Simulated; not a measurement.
A relaxation computed with an electronic-structure code, from input to last step.

```yaml
crystal:
  lattice:
    - [-5.342287552, -3.0843711562, 4.7366376254]
    - [5.342287552, -3.0843711562, 4.7366376254]
    - [0.0, 6.1687423125, 4.7366376254]
  atoms:
    - { symbol: Zn, position: [0.2760431675, 0.2894553825, 0.2739170321] }
    - { symbol: Zn, position: [0.7860165956, 0.7811213278, 0.2722400553] }
    - { symbol: Zn, position: [0.8457757536, 0.3471853331, 0.8414791461] }
    - { symbol: Zn, position: [0.2776550587, 0.779388903, 0.7822474903] }
    - { symbol: Zn, position: [0.7745410611, 0.780980698, 0.7867293516] }
    - { symbol: Zn, position: [0.2775850139, 0.2939467194, 0.7707757382] }
    - { symbol: Zn, position: [0.2646096743, 0.7680026488, 0.2608069631] }
    - { symbol: Zn, position: [0.7905187955, 0.2779602191, 0.2737872315] }
    - { symbol: Sn, position: [0.0011592056, 0.0069472491, -0.0071316392] }
    - { symbol: Sn, position: [0.5035675143, 0.5000529342, -0.0026140881] }
    - { symbol: Sn, position: [0.4791473626, -0.0174410436, 0.475371895] }
    - { symbol: Sn, position: [-0.003334732, 0.5045937454, 0.4997465633] }
    - { symbol: Sn, position: [0.488727616, 0.5131898385, 0.4876917381] }
    - { symbol: Sn, position: [0.0106562891, -0.0040867754, 0.4860004139] }
    - { symbol: Sn, position: [0.0237638061, 0.5271817196, 0.0199899037] }
    - { symbol: Sn, position: [0.4924807487, -0.006809516, 0.0068627319] }
    - { symbol: O, position: [0.3824224848, 0.7508868179, 0.5468011819] }
    - { symbol: O, position: [0.9224743136, 0.2520284042, 0.5072952249] }
    - { symbol: O, position: [0.9137238852, 0.7588100218, 0.0491020008] }
    - { symbol: O, position: [0.4267572645, 0.245487104, 0.0616447763] }
    - { symbol: O, position: [0.5139515859, 0.4248512925, 0.739931888] }
    - { symbol: O, position: [0.0654029181, 0.9301315235, 0.7382956925] }
    - { symbol: O, position: [0.0528977666, 0.4171515823, 0.2516140155] }
    - { symbol: O, position: [0.550539522, 0.8858270073, 0.2436957151] }
    - { symbol: O, position: [0.7389620488, 0.5679371072, 0.4186082641] }
    - { symbol: O, position: [0.2474738119, 0.0539760514, 0.378632871] }
    - { symbol: O, position: [0.2554069163, 0.5562396484, 0.909944213] }
    - { symbol: O, position: [0.7428032603, 0.0178194394, 0.9179396501] }
    - { symbol: O, position: [0.5700386191, 0.2393966784, 0.4246581691] }
    - { symbol: O, position: [0.0439923587, 0.7493633652, 0.3976365781] }
    - { symbol: O, position: [0.0704245241, 0.258560212, 0.9264387274] }
    - { symbol: O, position: [0.541644089, 0.7472068746, 0.8979859475] }
    - { symbol: O, position: [0.2438146468, 0.4051847071, 0.5378768238] }
    - { symbol: O, position: [0.7377637408, 0.9366100005, 0.565062273] }
    - { symbol: O, position: [0.7551968737, 0.4335965155, 0.0665995482] }
    - { symbol: O, position: [0.2459338711, 0.904809361, 0.0401676412] }
    - { symbol: O, position: [0.4014308885, 0.547380949, 0.2421602748] }
    - { symbol: O, position: [0.9017594007, 0.0450561809, 0.240020879] }
    - { symbol: O, position: [0.9302190609, 0.5738197614, 0.7513841781] }
    - { symbol: O, position: [0.4332112671, 0.0722795641, 0.7339820313] }
    - { symbol: Sn, position: [0.6788167475, 0.1779746491, 0.6782596256] }
  host:
    lattice:
      - [2.671143776, 1.5421855781, 4.7366376254]
      - [-2.671143776, 1.5421855781, 4.7366376254]
      - [0.0, -3.0843711562, 4.7366376254]
    atoms:
      - { symbol: Zn, position: [0.28339577, 0.28339577, 0.28339577] }
      - { symbol: Zn, position: [0.78339577, 0.78339577, 0.78339577] }
      - { symbol: Sn, position: [0.0018587125, 0.0018587125, 0.0018587125] }
      - { symbol: Sn, position: [0.5018587125, 0.5018587125, 0.5018587125] }
      - { symbol: O, position: [0.8933014645, 0.2133780844, 0.6066649686] }
      - { symbol: O, position: [0.6066649686, 0.8933014645, 0.2133780844] }
      - { symbol: O, position: [0.2133780844, 0.6066649686, 0.8933014645] }
      - { symbol: O, position: [0.1066649686, 0.7133780844, 0.3933014645] }
      - { symbol: O, position: [0.7133780844, 0.3933014645, 0.1066649686] }
      - { symbol: O, position: [0.3933014645, 0.1066649686, 0.7133780844] }
total_charge: 2
basis:
  ecutwfc: 420
  xc_grid: 2
kpoints:
  mp_grid: { grid: [2, 2, 2], shift: [0.5, 0.5, 0.5] }
hamiltonian:
  xc: pbe
scf:
  occupations: { method: gaussian, width: 0.01 }
output:
  forces: true
  stress: false
  eigenvalues: true
  charged_corrections:
    defect_position: [0.6875, 0.33333333, 0.5625]
    epsilon: [[14.5475, 0.0, 0.0], [0.0, 14.5475, 0.0], [0.0, 0.0, 26.5534]]
  write_density: true
  write_potential: true
  elf: true
  volumetric_format: npy
relax:
  adjacent_minimum: "off"
  f_tol: 0.025
  max_steps: 45
```

```bash
dft run input.yaml --threads 4 --pin off --max-ram 10240MiB --backend cpu --events-out ev --progress --plain --runs-dir out
```

The calculation used DFT PBE, scalar-relativistic, plane waves, PAW.

The cell holds a point defect: Sn interstitial, charge +2.

Of 10 frames 5 are shown, positions in Å and forces in eV/Å; the SCF threshold varies from step to step.

```xyz
41
Lattice="-5.3423 -3.0844 4.7366 5.3423 -3.0844 4.7366 0.0000 6.1687 4.7366" Properties=species:S:1:pos:R:3:forces:R:3 pbc="T T T" step=1 free_energy_over_end_meV_per_atom=13.85
Zn    0.0717   -0.0545    3.9760    0.0128    0.0130   -0.0291
Zn   -0.0262   -3.1543    8.7125    0.0128   -0.0246   -0.0703
Zn   -2.6636    1.5113    9.6364    0.1230   -0.0781   -0.8000
Zn    2.6804    1.5652    8.7121   -0.0742    0.0109   -0.0394
Zn    0.0344    0.0553   11.0944   -0.1329    0.1201   -0.0441
Zn    0.0874    2.9919    6.3580    0.0935   -0.0123    0.0457
Zn    2.6893   -1.5761    6.1265   -0.0186   -0.0075    0.0395
Zn   -2.7382   -1.6067    6.3578    0.0264   -0.0823    0.0276
Sn    0.0309   -0.0690    0.0046   -0.1255    0.0823    0.0834
Sn   -0.0188   -3.1117    4.7414    0.0279    0.0346    0.0261
Sn   -2.6529    1.5084    4.4386    0.0518   -0.1462   -0.5069
Sn    2.7135    1.5367    4.7414    0.2216   -0.1625    0.0071
Sn    0.1307   -0.0818    7.0557   -0.0709    0.1288    0.1835
Sn   -0.0788    2.9777    2.3331    0.1970   -0.2364    0.1898
Sn    2.6894   -1.5760    2.7043    0.0061    0.0476    0.2122
Sn   -2.6674   -1.4557    2.3330    0.0143    0.3362    0.0454
O     1.9684   -0.1225    7.9581   -0.0317   -0.0975    0.0551
O    -3.5817   -0.4932    7.9661   -0.3104    0.9531   -0.3144
O    -0.8276   -4.8558    8.1548   -0.0399   -0.1048   -0.0117
O    -0.9684   -1.6932    3.4762   -0.0763   -0.0623   -0.0826
O    -0.4760    1.6688    7.9516   -0.5327   -0.1967   -0.0198
O     4.6196    1.4838    8.2125    0.1233   -0.0492   -0.0461
O     1.9459    0.1023    3.4183    0.0918   -0.2316   -0.0113
O     1.7912   -2.9270    7.9578    0.1274   -0.0045    0.0174
O    -0.9137   -1.4487    8.1731   -0.2026    0.0612    0.2671
O    -1.0337    1.4059    3.2213   -0.0499    0.1303    0.0171
O     1.6071    3.1098    8.1546    0.0253    0.0936   -0.0273
O    -3.8731    3.3165    7.9507    0.2242   -0.2712    0.0761
O    -1.7664    0.1230    5.8455    0.0826    0.4543    0.0857
O     3.7683    0.0059    5.6413    0.0943    0.1573    0.0127
O     1.0051    4.7003    5.9465   -0.0446    0.0549   -0.0375
O     1.0982    1.5641   10.3583    0.0406    0.0305    0.0311
O     0.8621    1.3163    5.6218    0.0057   -0.0431    0.0251
O     1.0623   -1.6787   10.6074   -0.0895   -0.0261   -0.0951
O    -1.7181   -3.2558    5.9463    0.0110   -0.1429   -0.0927
O     3.5199   -3.3015    5.6409    0.0812   -0.1321    0.0196
O     0.7797   -1.4327    5.6412   -0.0567   -0.0753   -0.0740
O    -4.5768   -1.4397    5.6216   -0.1113    0.0020    0.0049
O    -1.9040   -0.0039   10.6831   -0.0448    0.0004   -0.0924
O    -1.9282    2.9686    5.8709   -0.0460    0.0193   -0.1497
Sn   -2.6756    1.5413    7.2710    0.3638   -0.5432    1.0725
41
Lattice="-5.3423 -3.0844 4.7366 5.3423 -3.0844 4.7366 0.0000 6.1687 4.7366" Properties=species:S:1:pos:R:3:forces:R:3 pbc="T T T" step=3 free_energy_over_end_meV_per_atom=9.84
Zn    0.0737   -0.0583    3.9444    0.0027    0.0340    0.0330
Zn   -0.0234   -3.1604    8.6892    0.0138    0.0130    0.0110
Zn   -2.6562    1.5108    9.6366    0.0017    0.0141   -0.1495
Zn    2.6796    1.5688    8.6736   -0.0367   -0.0407    0.0558
Zn    0.0050    0.0568   11.1063   -0.0011   -0.0112   -0.1161
Zn    0.1045    3.0179    6.3711   -0.0192   -0.0133   -0.1126
Zn    2.6878   -1.5785    6.1457   -0.0020    0.0082   -0.0184
Zn   -2.7329   -1.6384    6.3625    0.0390    0.0570   -0.0790
Sn    0.0317   -0.0674    0.0071   -0.2550    0.1266    0.1947
Sn   -0.0186   -3.1162    4.7447    0.2245    0.1514    0.1999
Sn   -2.6538    1.5099    4.4118    0.0233   -0.0152   -0.0072
Sn    2.7122    1.5360    4.7449    0.0081   -0.2538    0.1723
Sn    0.1033   -0.0899    7.0639    0.2270   -0.2003   -0.1156
Sn   -0.0728    3.0020    2.3302   -0.2980   -0.0932   -0.1324
Sn    2.6891   -1.5762    2.7052    0.0181   -0.0015    0.5561
Sn   -2.6491   -1.4787    2.3282    0.0548    0.3105   -0.1381
O     1.9382   -0.1285    7.9595    0.0139    0.0672   -0.0214
O    -3.6150   -0.2677    8.0678    0.2323    0.1997    0.1096
O    -0.7605   -4.8887    8.0744   -0.1753   -0.0143    0.1730
O    -0.9163   -1.7113    3.4181   -0.0716   -0.1073    0.0297
O    -0.6374    1.5593    8.0741   -0.2913    0.0815    0.0775
O     4.6034    1.5329    8.1585    0.1595   -0.0060    0.0236
O     1.9408    0.1751    3.3407    0.0891   -0.1313    0.1667
O     1.8139   -2.9567    7.9669   -0.0664    0.0035   -0.0381
O    -0.9592   -1.4726    8.1612   -0.0514    0.1021    0.0344
O    -1.0195    1.4329    3.2288    0.0322   -0.0346   -0.0226
O     1.5460    3.0657    8.0748    0.0678    0.1787    0.1727
O    -3.7073    3.2223    8.0737    0.0789   -0.2951    0.0843
O    -1.7680    0.1319    5.8402   -0.0598    0.0138    0.2253
O     3.7771   -0.0017    5.6253   -0.0493    0.0084   -0.1108
O     1.0077    4.7400    5.9560    0.1623   -0.1537   -0.1708
O     1.0853    1.5746   10.4189    0.0515   -0.1464   -0.1359
O     0.8768    1.3215    5.6806   -0.1464    0.0471   -0.1220
O     1.0569   -1.6538   10.5760    0.0387    0.0278    0.2480
O    -1.6918   -3.2716    5.9510   -0.1804   -0.1243   -0.1625
O     3.5103   -3.3059    5.6247    0.0302    0.0195   -0.1167
O     0.7799   -1.4196    5.6183    0.0153   -0.0648   -0.0979
O    -4.5799   -1.4481    5.6726    0.0617    0.0794   -0.1212
O    -1.9368   -0.0163   10.6862    0.0369    0.2065   -0.1456
O    -1.9067    2.9619    5.8413    0.0275   -0.0768    0.2341
Sn   -2.6515    1.5010    7.2616   -0.0067    0.0334   -0.6675
41
Lattice="-5.3423 -3.0844 4.7366 5.3423 -3.0844 4.7366 0.0000 6.1687 4.7366" Properties=species:S:1:pos:R:3:forces:R:3 pbc="T T T" step=5 free_energy_over_end_meV_per_atom=3.90
Zn    0.0656   -0.0755    3.9406    0.0875   -0.0618   -0.1033
Zn   -0.0340   -3.1408    8.6825   -0.0927   -0.0244   -0.0969
Zn   -2.6512    1.5204    9.5991   -0.0729    0.0041   -0.1652
Zn    2.6987    1.5689    8.6668    0.0065    0.1447   -0.0475
Zn   -0.0343    0.0446   11.0819   -0.2783   -0.0264   -0.0113
Zn    0.1223    3.0626    6.3372    0.0923    0.2075    0.0044
Zn    2.6854   -1.5841    6.1515    0.0253   -0.0428   -0.0823
Zn   -2.7160   -1.6845    6.3310    0.1831   -0.0570    0.0163
Sn    0.0267   -0.0540    0.0418    0.1931   -0.0013   -0.2555
Sn   -0.0007   -3.1268    4.7847   -0.1458   -0.1538   -0.3131
Sn   -2.6573    1.5153    4.3930    0.0243   -0.0531   -0.6183
Sn    2.7110    1.5260    4.7897   -0.2319    0.3313   -0.2550
Sn    0.1023   -0.1002    7.0565   -0.2519    0.0774    0.3188
Sn   -0.0816    3.0136    2.3241    0.1724    0.1157    0.3235
Sn    2.6860   -1.5700    2.7503    0.0068   -0.0349    0.0134
Sn   -2.6368   -1.4907    2.3199    0.0521   -0.1831    0.4011
O     1.9291   -0.1136    7.9586    0.0385    0.0697   -0.1221
O    -3.6117    0.0077    8.2119    0.1011   -0.3783    0.0356
O    -0.7092   -4.9072    8.0537    0.0445    0.0370    0.2483
O    -0.8860   -1.7561    3.3890   -0.0556    0.2025   -0.0117
O    -0.8666    1.4466    8.2200    0.1831    0.1280   -0.1047
O     4.6236    1.5800    8.1234   -0.1556   -0.0926   -0.0371
O     1.9332    0.2464    3.3229   -0.0613   -0.0664    0.1721
O     1.8117   -2.9733    7.9695   -0.0689   -0.0170   -0.1537
O    -1.0166   -1.4669    8.1450    0.3253   -0.1000   -0.1140
O    -1.0041    1.4355    3.2382    0.0504   -0.0256   -0.1456
O     1.4979    3.0324    8.0553    0.0695   -0.0487    0.2278
O    -3.4975    3.0684    8.2324   -0.0483   -0.0085   -0.3156
O    -1.7784    0.0971    5.8447   -0.0005   -0.1212   -0.1395
O     3.7788   -0.0347    5.5927    0.0135    0.0168    0.0720
O     1.0523    4.7564    5.9246   -0.3602   -0.0698    0.2945
O     1.0959    1.5227   10.4357    0.0976   -0.0667   -0.0905
O     0.8395    1.3452    5.6942   -0.1382   -0.1433   -0.0202
O     1.0247   -1.6266   10.5525    0.1977   -0.0239    0.1835
O    -1.6977   -3.3161    5.9223    0.1658    0.3670    0.3256
O     3.4858   -3.3034    5.5900   -0.0313   -0.0204    0.0688
O     0.7993   -1.4077    5.5807   -0.0124    0.0780    0.1346
O    -4.5550   -1.4186    5.6900    0.0462    0.0915   -0.0609
O    -1.9685    0.0258   10.6565    0.2313   -0.3584    0.2677
O    -1.8596    2.9728    5.8212   -0.1540   -0.1896    0.1938
Sn   -2.6399    1.4775    7.1410   -0.2481    0.4979   -0.0387
41
Lattice="-5.3423 -3.0844 4.7366 5.3423 -3.0844 4.7366 0.0000 6.1687 4.7366" Properties=species:S:1:pos:R:3:forces:R:3 pbc="T T T" step=8 free_energy_over_end_meV_per_atom=0.42
Zn    0.0638   -0.0973    3.9719    0.0086   -0.0004   -0.0400
Zn   -0.0549   -3.1266    8.7214    0.0001   -0.0285   -0.0609
Zn   -2.6545    1.4832    9.5833   -0.0557   -0.0311   -0.0491
Zn    2.7138    1.5772    8.7007    0.0012    0.0300   -0.0180
Zn   -0.0392    0.0333   11.1345   -0.0389   -0.0426   -0.0836
Zn    0.1023    3.0746    6.3797    0.0223    0.0309   -0.0632
Zn    2.6822   -1.5684    6.0404    0.0334   -0.0298    0.0148
Zn   -2.6685   -1.6736    6.3599    0.0220    0.0283   -0.0182
Sn    0.0469   -0.0446    0.0602    0.0875   -0.0455   -0.0002
Sn   -0.0109   -3.1401    4.7917   -0.0241   -0.0718   -0.0390
Sn   -2.6525    1.5048    4.2979    0.0127   -0.0027    0.1223
Sn    2.6884    1.5372    4.7873   -0.0406    0.1011    0.0684
Sn    0.0937   -0.0829    7.0845   -0.0739    0.1087   -0.0335
Sn   -0.0573    3.0128    2.3520    0.0909    0.0164    0.0073
Sn    2.6903   -1.5733    2.7466   -0.0395   -0.0461   -0.0990
Sn   -2.6523   -1.4876    2.3400   -0.0123   -0.1128    0.0033
O     1.9623   -0.0811    7.9019   -0.0543   -0.0165    0.0020
O    -3.5512   -0.0121    8.2063   -0.0387   -0.0465   -0.0268
O    -0.7273   -4.8939    8.1044    0.0243   -0.0099    0.0878
O    -0.9070   -1.7608    3.4043   -0.0188    0.0867    0.0118
O    -0.8688    1.4980    8.1839    0.0122   -0.0414    0.0207
O     4.6388    1.5733    8.1499   -0.0425   -0.0615   -0.0020
O     1.9275    0.2125    3.3662    0.0341    0.0001    0.0283
O     1.7537   -2.9655    7.9094    0.0124    0.0256    0.0260
O    -1.0254   -1.4674    8.1275    0.1306   -0.0143   -0.0144
O    -0.9777    1.3973    3.1851   -0.0125    0.0145   -0.0095
O     1.5215    3.0452    8.1060   -0.0196    0.0179    0.0502
O    -3.5471    3.0608    8.1744    0.0365   -0.0007    0.0179
O    -1.7752    0.1027    5.8101    0.0184   -0.0029   -0.0335
O     3.7998   -0.0054    5.6057   -0.0088    0.0057    0.0102
O     1.0431    4.7414    5.9569    0.0013    0.0673    0.0092
O     1.0931    1.4877   10.4108    0.0338    0.0597    0.0167
O     0.8089    1.3600    5.6871   -0.0106   -0.0720    0.0300
O     1.0321   -1.6326   10.5465    0.0300   -0.0643   -0.0298
O    -1.7104   -3.3279    5.9409    0.0911    0.0612    0.0398
O     3.4956   -3.3127    5.6101    0.0127    0.0249    0.0009
O     0.7699   -1.4021    5.6011   -0.0098   -0.0281    0.0251
O    -4.5083   -1.4056    5.6867   -0.0368    0.0077    0.0190
O    -1.9487   -0.0053   10.6968   -0.0945   -0.0048    0.0027
O    -1.8738    2.9715    5.8084   -0.0521    0.0021   -0.0281
Sn   -2.6503    1.5082    7.0838   -0.0318    0.0855    0.0349
41
Lattice="-5.3423 -3.0844 4.7366 5.3423 -3.0844 4.7366 0.0000 6.1687 4.7366" Properties=species:S:1:pos:R:3:forces:R:3 pbc="T T T" step=10 free_energy_over_end_meV_per_atom=0.00
Zn    0.0727   -0.0878    3.9548    0.0002   -0.0008   -0.0003
Zn   -0.0550   -3.1401    8.6912   -0.0013    0.0002    0.0000
Zn   -2.6534    1.5070    9.5911   -0.0002    0.0002    0.0020
Zn    2.7077    1.5812    8.6913    0.0004    0.0006   -0.0004
Zn   -0.0519    0.0303   11.0769   -0.0005   -0.0001   -0.0005
Zn    0.1094    3.0775    6.3401   -0.0001    0.0006   -0.0006
Zn    2.6890   -1.5769    6.0549    0.0003   -0.0005   -0.0011
Zn   -2.6743   -1.6702    6.3400   -0.0002    0.0003   -0.0002
Sn    0.0454   -0.0538    0.0472    0.0008    0.0007    0.0018
Sn   -0.0123   -3.1336    4.7837    0.0019    0.0002    0.0022
Sn   -2.6531    1.5074    4.3101    0.0008    0.0001   -0.0031
Sn    2.6920    1.5406    4.7837   -0.0015   -0.0001    0.0024
Sn    0.0886   -0.0786    7.0777   -0.0005   -0.0002   -0.0010
Sn   -0.0552    3.0103    2.3410    0.0006    0.0013    0.0003
Sn    2.6891   -1.5769    2.7505    0.0000    0.0002    0.0027
Sn   -2.6504   -1.4940    2.3410   -0.0003    0.0005   -0.0010
O     1.9435   -0.0819    7.9213    0.0001   -0.0002   -0.0007
O    -3.5574   -0.0240    8.2005   -0.0023   -0.0010   -0.0018
O    -0.7246   -4.9085    8.1006    0.0008    0.0004   -0.0014
O    -0.9137   -1.7394    3.4187   -0.0016    0.0017   -0.0007
O    -0.8746    1.4901    8.2000    0.0022   -0.0019   -0.0001
O     4.6312    1.5528    8.1552   -0.0007   -0.0021   -0.0007
O     1.9389    0.2169    3.3638   -0.0002    0.0003   -0.0014
O     1.7673   -2.9703    7.9212   -0.0007    0.0007   -0.0001
O    -0.9925   -1.4602    8.1550    0.0028    0.0008   -0.0008
O    -0.9854    1.4055    3.1846   -0.0014    0.0001    0.0002
O     1.5108    3.0452    8.1006   -0.0007   -0.0016   -0.0009
O    -3.5275    3.0564    8.2000   -0.0003    0.0026    0.0006
O    -1.7765    0.1049    5.8178    0.0036   -0.0036   -0.0013
O     3.7927   -0.0058    5.6079    0.0010   -0.0001    0.0008
O     1.0419    4.7535    5.9628    0.0005   -0.0003    0.0014
O     1.0933    1.4973   10.4190   -0.0001    0.0002    0.0000
O     0.8073    1.3522    5.6823   -0.0004   -0.0007    0.0003
O     1.0360   -1.6350   10.5543   -0.0035   -0.0014   -0.0012
O    -1.6896   -3.3160    5.9626   -0.0007   -0.0004    0.0012
O     3.4980   -3.3183    5.6079    0.0006   -0.0002    0.0007
O     0.7765   -1.4069    5.6079   -0.0006   -0.0004    0.0011
O    -4.5175   -1.4118    5.6824   -0.0007    0.0007   -0.0006
O    -1.9697   -0.0001   10.6994    0.0012    0.0009    0.0015
O    -1.8768    2.9682    5.8178    0.0013    0.0034   -0.0021
Sn   -2.6532    1.5075    7.0974   -0.0007   -0.0012    0.0024
```

The run took 67 s on 4 threads of AMD EPYC 9R45 96-Core Processor (Zen 5) (shared host), peak memory 2.3 GiB.